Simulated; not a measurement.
SiC (Moissanite 3C) under changes of volume

One of the cells (10.346 Å³/atom); the others are scaled copies at fixed shape and fractional positions:

```
Si C
1.0
     0.00000    2.17900    2.17900
     2.17900    0.00000    2.17900
     2.17900    2.17900    0.00000
Si C
1 1
Direct
  0.00000 0.00000 0.00000
  0.75000 0.75000 0.75000
```

| Property | Result |
| --- | --- |
| Program | unnamed code |
| Functional | HSE03 |
| Potentials or basis | built-in PAW |
| Cutoff | 420 eV (not typed: the program's choice for these potentials) |
| k mesh | 5 × 5 × 5 |
| Occupations | fermi-dirac, width 0.05 eV |
| Spin | no spin polarisation |

| volume (Å³/atom) | energy over the lowest point (meV/atom) | pressure (GPa) |
| --- | --- | --- |
| 9.725 | 25.38 | 14.9 |
| 9.932 | 10.02 | 9.1 |
| 10.139 | 1.70 | 3.8 |
| 10.346 | 0.00 | -1.0 |
| 10.553 | 4.14 | -5.3 |
| 10.760 | ? | ? |
| 10.967 | 27.94 | -12.8 |

Question: What does the run at 10.760 Å³/atom give?

Answer: Energy over the lowest point 13.68 meV/atom; pressure -9.3 GPa.

Worked out: A Birch-Murnaghan fit of order 3 (a polynomial in V^(-2/3)) to the other rows has its minimum at 10.30 Å³/atom with B0 = V·E''(V) = 231 GPa and B' = 3.9. It gives 13.61 meV/atom at 10.760 Å³/atom, against the run's 13.68, and -dE/dV = -9.3 GPa, against -9.3.

Energies are extrapolated to zero smearing.

Caveats: all runs use coarse meshes; the PAW data sets come from PBE, with cores solved anew for the run's functional, which leaves a small shift of forces and pressure; the thresholds are loose for stress.

Time and hardware: 7 timed runs behind this (HSE03 single point; inputs of 2 atoms) took 3.5 to 4.5 s of wall time each (median 3.7 s), on 2 threads of AMD EPYC 7B13 (Zen 3). Launch command: `dft run input.yaml --threads 2 --pin off --max-ram 5632MiB --backend cpu --events-out ev --progress --plain --runs-dir out`. The hosts were shared, and the program was a development build.
